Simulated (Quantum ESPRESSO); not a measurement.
# ZnFe3C (Pm-3m) in Quantum ESPRESSO: tuning ranks

Aim: find the choice of ranks that runs ZnFe3C fastest, at LDA. This setting moves, with any that are tied to it; all else stays.

Program: Quantum ESPRESSO 7.5. These are calculated values, not measurements. Logs are shortened: lines on timing, memory, paths and dates and some standing lists are left out, and cuts for length are marked.

## (1) The structure

It takes space group Pm-3m (No. 221, cubic). The conventional cell has a = 3.773 Å, b = 3.773 Å, c = 3.773 Å, α = 90.00°, β = 90.00°, γ = 90.00°. Zn (site symmetry m-3m) is surrounded by 12 Fe at 2.67 Å. Around Fe (site symmetry 4/mmm) lie 2 C at 1.89 Å. Around C (site symmetry m-3m) lie 6 Fe at 1.89 Å.

The cell comes from a database or a generator and needn't be the stable form of this composition.

## (2) With ranks 56

pw.in reads:

```
&CONTROL
  calculation = 'scf'
  prefix = 'pwscf'
  outdir = './tmp'
  pseudo_dir = './pseudo'
  tprnfor = .true.
  tstress = .true.
  disk_io = 'nowf'
/
&SYSTEM
  ibrav = 0
  nat = 5
  ntyp = 3
  ecutwfc = 36
  ecutrho = 216
  nbnd = 46
  occupations = 'smearing'
  smearing = 'gaussian'
  degauss = 0.00734986
  nspin = 2
  starting_magnetization(1) = 0
  starting_magnetization(2) = 0.1875
  starting_magnetization(3) = 0
/
&ELECTRONS
  conv_thr = 1d-09
  electron_maxstep = 80
  mixing_beta = 0.3
/
ATOMIC_SPECIES
Zn    65.3800 Zn.LDA_PW-JTH.UPF
Fe    55.8450 Fe.LDA_PW-JTH.UPF
C     12.0110 C.LDA_PW-JTH.UPF
CELL_PARAMETERS angstrom
   3.7728900000    0.0000000000    0.0000000000
   0.0000000000    3.7728900000    0.0000000000
   0.0000000000    0.0000000000    3.7728900000
ATOMIC_POSITIONS crystal
Zn     0.0000000000    0.0000000000    0.0000000000
Fe     0.5000000000    0.5000000000    0.0000000000
Fe     0.0000000000    0.5000000000    0.5000000000
Fe     0.5000000000    0.0000000000    0.5000000000
C      0.5000000000    0.5000000000    0.5000000000
K_POINTS automatic
7 7 7 0 0 0
```

Potentials or basis: JTH 2.0 LDA.

Command:

```console
> OMP_NUM_THREADS=1 mpirun -n 56 pw.x -nk 7 -in pw.in > pw.out
```

It took 7.5 s on 56 MPI ranks of Arm Neoverse N1, host not shared; peak memory 3.4 GiB.

The run converged. Its results:

```yaml
Free_energy: -16743.4313 eV
Band_gap_on_the_k_mesh: none (metal or under the smearing width)
Net_moment: 4.03 μB per cell
Absolute_moment: 4.61 μB per cell
Site_moments: Zn -0.05; Fe +1.29; C -0.11 μB
Valence_electrons_inside_the_program's_atomic_spheres: Zn 10.81; Fe 12.89; C 2.94
```

## (3) With ranks 48

pw.in is that of step 2.

Potentials or basis: JTH 2.0 LDA.

Command:

```console
> OMP_NUM_THREADS=1 mpirun -n 48 pw.x -nk 6 -in pw.in > pw.out
```

It took 9.3 s on 48 MPI ranks of Arm Neoverse N1, host not shared; peak memory 2.9 GiB.

It converged, with:

| Property | Result |
| --- | --- |
| Free energy | -16743.4313 eV |
| Band gap on the k mesh | none (metal or under the smearing width) |
| Net moment | 4.03 μB per cell |
| Absolute moment | 4.61 μB per cell |
| Site moments | Zn -0.05; Fe +1.29; C -0.11 μB |
| Valence electrons inside the program's atomic spheres | Zn 10.81; Fe 12.89; C 2.94 |

## (4) With ranks 28

pw.in is that of step 3.

Command:

```console
> OMP_NUM_THREADS=1 mpirun -n 28 pw.x -nk 7 -in pw.in > pw.out
```

Run time: 12 s. Hardware: 28 MPI ranks of Arm Neoverse N1, host not shared; peak memory 1.7 GiB.

The run converged. Its results:

* Free energy: -16743.4313 eV
* Band gap on the k mesh: none (metal or under the smearing width)
* Net moment: 4.03 μB per cell
* Absolute moment: 4.61 μB per cell
* Site moments: Zn -0.05; Fe +1.29; C -0.11 μB
* Valence electrons inside the program's atomic spheres: Zn 10.81; Fe 12.89; C 2.94

## (5) With ranks 16

pw.in is that of step 4.

Command:

```console
> OMP_NUM_THREADS=1 mpirun -n 16 pw.x -nk 4 -in pw.in > pw.out
```

It took 17 s on 16 MPI ranks of Arm Neoverse N1, host not shared; peak memory 0.96 GiB.

It converged, with:

```yaml
Free_energy: -16743.4313 eV
Band_gap_on_the_k_mesh: none (metal or under the smearing width)
Net_moment: 4.03 μB per cell
Absolute_moment: 4.61 μB per cell
Site_moments: Zn -0.05; Fe +1.29; C -0.11 μB
Valence_electrons_inside_the_program's_atomic_spheres: Zn 10.81; Fe 12.89; C 2.94
```

## (6) With ranks 8

pw.in is that of step 5.

Potentials or basis: JTH 2.0 LDA.

Command:

```console
> OMP_NUM_THREADS=1 mpirun -n 8 pw.x -nk 4 -in pw.in > pw.out
```

It took 28 s on 8 MPI ranks of Arm Neoverse N1, host not shared; peak memory 0.56 GiB.

The run converged. Its results:

```
Free energy                                           : -16743.4313 eV
Band gap on the k mesh                                : none (metal or under the smearing width)
Net moment                                            : 4.03 μB per cell
Absolute moment                                       : 4.61 μB per cell
Site moments                                          : Zn -0.05; Fe +1.29; C -0.11 μB
Valence electrons inside the program's atomic spheres : Zn 10.81; Fe 12.89; C 2.94
```

## (7) With ranks 4

pw.in is that of step 6.

Command:

```console
> OMP_NUM_THREADS=1 mpirun -n 4 pw.x -nk 4 -in pw.in > pw.out
```

It took 41 s on 4 MPI ranks of Arm Neoverse N1, host not shared; peak memory 0.36 GiB.

The run converged. Its results:

```yaml
Free_energy: -16743.4313 eV
Band_gap_on_the_k_mesh: none (metal or under the smearing width)
Net_moment: 4.03 μB per cell
Absolute_moment: 4.61 μB per cell
Site_moments: Zn -0.05; Fe +1.29; C -0.11 μB
Valence_electrons_inside_the_program's_atomic_spheres: Zn 10.81; Fe 12.89; C 2.94
```

## (8) With ranks 2

pw.in is that of step 7.

Command:

```console
> OMP_NUM_THREADS=1 mpirun -n 2 pw.x -nk 2 -in pw.in > pw.out
```

Run time: 73 s. Hardware: 2 MPI ranks of Arm Neoverse N1, host not shared; peak memory 0.22 GiB.

It converged, with:

```
Free energy                                           : -16743.4313 eV
Band gap on the k mesh                                : none (metal or under the smearing width)
Net moment                                            : 4.03 μB per cell
Absolute moment                                       : 4.61 μB per cell
Site moments                                          : Zn -0.05; Fe +1.29; C -0.11 μB
Valence electrons inside the program's atomic spheres : Zn 10.81; Fe 12.89; C 2.94
```

## (9) With ranks 1

pw.in is that of step 8.

Potentials or basis: JTH 2.0 LDA.

Command:

```console
> OMP_NUM_THREADS=1 mpirun -n 1 pw.x -in pw.in > pw.out
```

pw.out:

```text
This program is part of the open-source Quantum ESPRESSO suite
     for quantum simulation of materials; please cite
         "P. Giannozzi et al., J. Phys.:Condens. Matter 21 395502 (2009);
         "P. Giannozzi et al., J. Phys.:Condens. Matter 29 465901 (2017);
         "P. Giannozzi et al., J. Chem. Phys. 152 154105 (2020);
     in publications or presentations arising from this work. More details at

     file Zn.LDA_PW-JTH.UPF: wavefunction(s)  0S 0P 0P 3D 0D renormalized
     file Fe.LDA_PW-JTH.UPF: wavefunction(s)  3S 3P 0P 0D renormalized
     file C.LDA_PW-JTH.UPF: wavefunction(s)  0S 2P 0P renormalized
     Message from routine setup:
     using ibrav=0 with symmetry is DISCOURAGED, use correct ibrav instead

     Subspace diagonalization in iterative solution of the eigenvalue problem:
     a serial algorithm will be used

     G-vector sticks info
     --------------------
     sticks:   dense  smooth     PW     G-vecs:    dense   smooth      PW
     Sum         877     593    177                19549    10635    1839

     Using Slab Decomposition

     bravais-lattice index     =            0
     lattice parameter (alat)  =       7.1297  a.u.
     unit-cell volume          =     362.4257 (a.u.)^3
     number of atoms/cell      =            5
     number of atomic types    =            3
     number of electrons       =        64.00
     number of Kohn-Sham states=           46
     kinetic-energy cutoff     =      36.0000  Ry
     charge density cutoff     =     216.0000  Ry
     scf convergence threshold =      1.0E-09
     mixing beta               =       0.3000
     number of iterations used =            8  plain     mixing
     Exchange-correlation= SLA PW NOGX NOGC
[... 296 lines left out ...]
   -36.0525 -36.0023 -36.0023 -36.0023   3.8861  10.0313  10.2626  10.2626
    10.4279  10.4279  10.4279  13.9572  13.9572  13.9572  14.2585  14.2585
    14.2585  14.6018  14.6018  16.0671  16.0671  16.0671  16.2623  16.2623
    17.1803  17.2219  17.2219  17.2219  21.2354  21.9378  21.9378  21.9378
    24.4080  24.4080  29.8501  29.8501  29.8501  30.0150
[... 165 lines left out ...]
   -69.6208 -69.6188 -69.6188 -36.2623 -36.1340 -36.1329 -36.1329 -36.0221
   -36.0221 -35.9999 -35.9999 -35.9998   6.6360   9.8052   9.8052   9.9306
    10.6497  10.6497  10.9808  11.0263  11.0263  12.0570  15.0622  15.2081
    15.2081  15.3356  15.4019  15.4019  15.7780  15.7780  16.0685  16.4387
    16.4387  17.1032  17.4283  17.4283  20.0292  20.0378  20.0378  20.8705
    27.8256  28.2781  28.2781  31.2346  34.5225  34.5600

 ------ SPIN DOWN ----------

          k = 0.0000 0.0000 0.0000 (  1357 PWs)   bands (ev):

   -68.0632 -68.0204 -68.0204 -34.8974 -34.8974 -34.8974 -34.3749 -34.3749
   -34.3749 -34.3626 -34.3626 -34.3626   3.9148  10.2391  10.2975  10.2975
    10.4698  10.4698  10.4698  14.2448  14.2448  14.2448  14.9691  14.9691
    14.9691  15.5564  15.5564  17.3931  17.3931  17.6683  17.6683  17.6683
    18.5860  18.5860  18.5860  18.6483  21.9136  21.9136  21.9136  22.0592
    25.0583  25.0583  30.1639  30.1639  30.1639  30.1706
[... 165 lines left out ...]
   -68.0360 -68.0339 -68.0339 -35.0508 -34.7938 -34.7938 -34.4512 -34.4498
   -34.4498 -34.3066 -34.3066 -34.3058   6.5685   9.9462   9.9462  10.0524
    10.6586  10.6586  11.1908  11.2417  11.2417  12.6160  15.5875  15.8845
    15.8845  16.4503  16.4503  16.5668  16.6666  16.6666  16.8529  18.0340
    18.0340  18.5049  18.6540  18.6540  20.9532  20.9532  20.9691  21.7133
    28.1284  28.5836  28.5836  31.3347  34.5967  34.6447

     the Fermi energy is    17.3418 ev

!    total energy              =   -1230.61950045 Ry
     total all-electron energy =     -1230.619500 Ry
     estimated scf accuracy    <          5.2E-10 Ry
     smearing contrib. (-TS)   =      -0.00127259 Ry
     internal energy E=F+TS    =   -1230.61822786 Ry

     The total energy is F=E-TS. E is the sum of the following terms:
     one-electron contribution =    -425.65254784 Ry
     hartree contribution      =     185.55869949 Ry
     xc contribution           =     -90.43017485 Ry
     ewald contribution        =    -604.88328771 Ry
     one-center paw contrib.   =    -295.21091695 Ry

     total magnetization       =     4.03 Bohr mag/cell
     absolute magnetization    =     4.61 Bohr mag/cell

     convergence has been achieved in  17 iterations

     Forces acting on atoms (cartesian axes, Ry/au):

     atom    1 type  1   force =     0.00000000    0.00000000    0.00000000
     atom    2 type  2   force =     0.00000000    0.00000000    0.00000000
     atom    3 type  2   force =     0.00000000    0.00000000    0.00000000
     atom    4 type  2   force =     0.00000000    0.00000000    0.00000000
     atom    5 type  3   force =     0.00000000    0.00000000    0.00000000

     Total force =     0.000000     Total SCF correction =     0.000000

     Computing stress (Cartesian axis) and pressure

          total   stress  (Ry/bohr**3)                   (kbar)     P=     -211.63
  -0.00143866   0.00000000   0.00000000         -211.63        0.00        0.00
   0.00000000  -0.00143866   0.00000000            0.00     -211.63        0.00
   0.00000000   0.00000000  -0.00143866            0.00        0.00     -211.63

=------------------------------------------------------------------------------=
   JOB DONE.
=------------------------------------------------------------------------------=
```

Run time: 2.2 min. Hardware: 1 MPI rank of Arm Neoverse N1, host not shared; peak memory 0.16 GiB.

What came out:

```
Free energy                                           : -16743.4313 eV
Band gap on the k mesh                                : none (metal or under the smearing width)
Net moment                                            : 4.03 μB per cell
Absolute moment                                       : 4.61 μB per cell
Site moments                                          : Zn -0.05; Fe +1.29; C -0.11 μB
Valence electrons inside the program's atomic spheres : Zn 10.81; Fe 12.89; C 2.94
```

## (10) Result

| ranks | energy less the last converged row (meV/atom) | SCF cycles | wall time (s) |
| --- | --- | --- | --- |
| 56 | 0.00 | 17 | 7.5 |
| 48 | 0.00 | 21 | 9.3 |
| 28 | 0.00 | 21 | 12 |
| 16 | 0.00 | 20 | 17 |
| 8 | 0.00 | 21 | 28 |
| 4 | 0.00 | 19 | 41 |
| 2 | 0.00 | 18 | 73 |
| 1 | 0.00 | 17 | 130 |

Fastest here: 56 (7.5 s); slowest of those that converged: 1 (130 s). These are single runs, one after another on one machine, so differences under about a fifth mean little.

Caveats: the cutoff is low for these files, which shifts pressure and relaxed volume.
